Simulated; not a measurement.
The system is Cd2TeSe.

```
Te Cd Se
1.0
     4.49127    0.00000    0.00000
    -2.24564    3.88955    0.00000
     0.00000    0.00000    7.34133
Te Cd Se
1 2 1
Direct
  0.00000 0.00000 0.62789
  0.00000 0.00000 0.01511
  0.66667 0.33333 0.48370
  0.66667 0.33333 0.12131
```

The cell comes from a database or a generator and needn't be the stable form of this composition.

```yaml
Program: an electronic-structure code
Task: single point
Functional: PBE
Potentials_or_basis: built-in PAW
Cutoff: "420 eV (not typed: the program's choice for these potentials)"
k_mesh: 7 × 7 × 4
Occupations: fermi-dirac, width 0.05 eV
Spin: no spin polarisation
```

On this cell: pressure 1.1 GPa; largest force 0.005 eV/Å; band gap on the k mesh 0.22 eV, direct.

The same run follows on a disturbed copy (atoms moved at random, drawn with an rms of 0.05 Å):

```
Te Cd Se
1.0
     4.49127    0.00000    0.00000
    -2.24564    3.88955    0.00000
     0.00000    0.00000    7.34133
Te Cd Se
1 2 1
Direct
  0.99108 0.00652 0.62899
  0.01446 0.01137 0.01116
  0.67225 0.33566 0.48516
  0.65867 0.33377 0.12315
```

Task: What changes?

Result: The energy moves by +8.0 meV/atom; pressure 1.3 GPa; largest force 0.392 eV/Å; band gap on the k mesh 0.24 eV, direct.

Forces in eV/Å, atoms in the order of the input:
```
Te   0.368 -0.118 -0.068
Cd  -0.299 -0.162  0.156
Cd  -0.371  0.100 -0.064
Se   0.302  0.180 -0.024
```

Stress tensor (GPa, compression positive):
```
 1.49 -0.22  0.70
-0.22  0.78  0.03
 0.70  0.03  1.54
```

Caveats: odd divisions of the mesh miss points on the zone boundary, where band edges often lie, so the gap on the mesh can be too wide; spin-orbit coupling is left out, which moves the levels of the heavy elements.

Of two timed runs behind this (PBE single point; inputs of 4 atoms), the shorter needed 7 s of wall time and the longer 25 s, on 2 threads of Intel Xeon at 2.7 GHz. Launch command: `dft run input.yaml --threads 2 --pin off --max-ram 5120MiB --backend cpu --events-out ev --progress --plain --runs-dir out`. The hosts were shared, and the program was a development build.
